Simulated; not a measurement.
## TiAu under changes of volume

One of the cells (16.840 Å³/atom); the others are scaled copies at fixed shape and fractional positions:

```
Au Ti
1.0
     3.32226    0.00000    0.00000
     0.00000    3.32226    0.00000
     0.00000    0.00000    6.10292
Au Ti
2 2
Cartesian
  1.6611 0.0000 3.9038
  0.0000 1.6611 2.1992
  1.6611 0.0000 0.8270
  0.0000 1.6611 5.2760
```

Measurements of this composition are mostly on another form, of space group No. 51.

* Program: an electronic-structure code
* Functional: LDA
* Potentials or basis: built-in PAW
* Cutoff: 420 eV (not typed: the program's choice for these potentials)
* k mesh: 8 × 8 × 5
* Occupations: fermi-dirac, width 0.05 eV
* Spin: no spin polarisation

```tsv
volume (Å³/atom)	energy over the lowest point (meV/atom)	pressure (GPa)	largest force (eV/Å)
15.830	0.00	1.9	0.109
16.167	0.13	-1.9	0.041
16.503	7.66	-5.2	0.025
16.840	?	?	?
17.177	41.60	-10.7	0.113
17.514	66.57	-13.0	0.152
17.851	96.03	-15.0	0.184
```

**Question.** What does the run at 16.840 Å³/atom give?

**Answer.** Energy over the lowest point 21.74 meV/atom; pressure -8.1 GPa; largest force 0.069 eV/Å.

Worked out: A Birch-Murnaghan fit of order 3 (a polynomial in V^(-2/3)) to the other rows has its minimum at 15.99 Å³/atom with B0 = V·E''(V) = 178 GPa and B' = 4.9 at fixed shape and positions, which overstates the stiffness. It gives 21.74 meV/atom at 16.840 Å³/atom, against the run's 21.74, and -dE/dV = -8.1 GPa, against -8.1.

Energies are extrapolated to zero smearing.

Caveats: the PAW data sets come from PBE, with cores solved anew for the run's functional, which leaves a small shift of forces and pressure.

Time and hardware: 7 timed runs behind this (LDA single point; inputs of 4 atoms) took 4.9 to 6 s of wall time each (median 5.2 s), on 2 threads of Intel Xeon at 2.5 GHz (Skylake/Cascade Lake). Launch command: `dft run input.yaml --threads 2 --pin off --max-ram 5632MiB --backend cpu --events-out ev --progress --plain --runs-dir out`. The hosts were shared, so the times are rough. The program was a development build.
